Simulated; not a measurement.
ScAl$_{2}$: vibrational free energy, entropy and heat capacity

Level of theory: DFT PBE, scalar-relativistic, plane waves, PAW. Settings: 420 eV plane-wave cutoff, Γ-centred 10×10×10 mesh, Fermi-Dirac smearing of 0.15 eV. No spin polarisation. Phonons by linear response, acoustic sum rule imposed.

Equilibrium structure at this level:
Space group Fd-3m:1 (No. 227). a = 7.590 Å, b = 7.590 Å, c = 7.590 Å, α = 90.00°, β = 90.00°, γ = 90.00°
| atom | site | symmetry | x | y | z |
| --- | --- | --- | --- | --- | --- |
| Sc | 8b | -43m | 0.0000 | 0.0000 | 0.5000 |
| Al | 16c | .-3m | 0.1250 | 0.1250 | 0.1250 |

It was relaxed at this level from a Materials Project cell. In a metal, frequencies and elastic constants depend on the k mesh and the smearing, soft modes and shear constants most. The q mesh is coarse, so values between its points are rough.

Force constants from linear response on a 2×2×2 q mesh, interpolated to a fine mesh.

Phonon density of states, in bins of 10 cm⁻¹:
bin centre (cm⁻¹), share of modes (%) and a bar:
```
        5        0.0
       15        0.0
       25        0.0
       35        0.1
       45        0.1
       55        0.1
       65        0.2 #
       75        0.3 #
       85        0.4 #
       95        0.5 #
      105        0.7 ##
      115        1.0 ##
      125        1.4 ###
      135        2.1 #####
      145        2.9 #######
      155        6.7 ################
      165        8.5 #####################
      175        5.8 ##############
      185        7.4 ##################
      195       12.2 ##############################
      205        4.1 ##########
      215        4.1 ##########
      225        3.3 ########
      235        4.1 ##########
      245        4.5 ###########
      255        6.3 ###############
      265        0.8 ##
      275        0.0
      285        0.0
      295        0.0
      305        2.9 #######
      315        3.9 ##########
      325        3.1 ########
      335        1.2 ###
      345        1.1 ###
      355        1.5 ####
      365        1.3 ###
      375        1.0 ##
      385        0.7 ##
      395        0.2
      405        0.8 ##
      415        1.2 ###
      425        1.6 ####
      435        1.1 ###
      445        0.6 #
      455        0.2 #
```

**Question.** How much zero-point energy does an atom carry?

**Answer.** 42.2 meV.

**Question.** How large are the vibrational entropy and heat capacity at 300 K?

**Answer.** S = 3.09 k_B and C_V = 2.70 k_B per atom, 90 % of the Dulong–Petit value.

**Question.** Tabulate them against temperature.

**Answer.**
| T (K) | F_vib (meV/atom) | S (k_B/atom) | C_V (k_B/atom) |
| --- | --- | --- | --- |
| 100 | 40.5 | 0.70 | 1.42 |
| 200 | 28.5 | 2.05 | 2.39 |
| 300 | 6.1 | 3.09 | 2.70 |
| 400 | -24.0 | 3.88 | 2.82 |
| 500 | -60.3 | 4.52 | 2.88 |
| 600 | -101.6 | 5.05 | 2.92 |
| 700 | -147.1 | 5.50 | 2.94 |
| 800 | -196.2 | 5.89 | 2.95 |
| 900 | -248.5 | 6.24 | 2.96 |
| 1000 | -303.7 | 6.55 | 2.97 |

Timing: the PBE phonon run behind this needed 13 min of wall time on one thread of Intel Xeon 6975P-C (Granite Rapids), with a peak memory of 2.2 GiB. Command: `dft run input.yaml --threads 1 --pin off --max-ram 2560MiB --backend cpu --events-out ev --progress --plain --runs-dir out`. The host was shared, so the time is rough. The program was a development build.
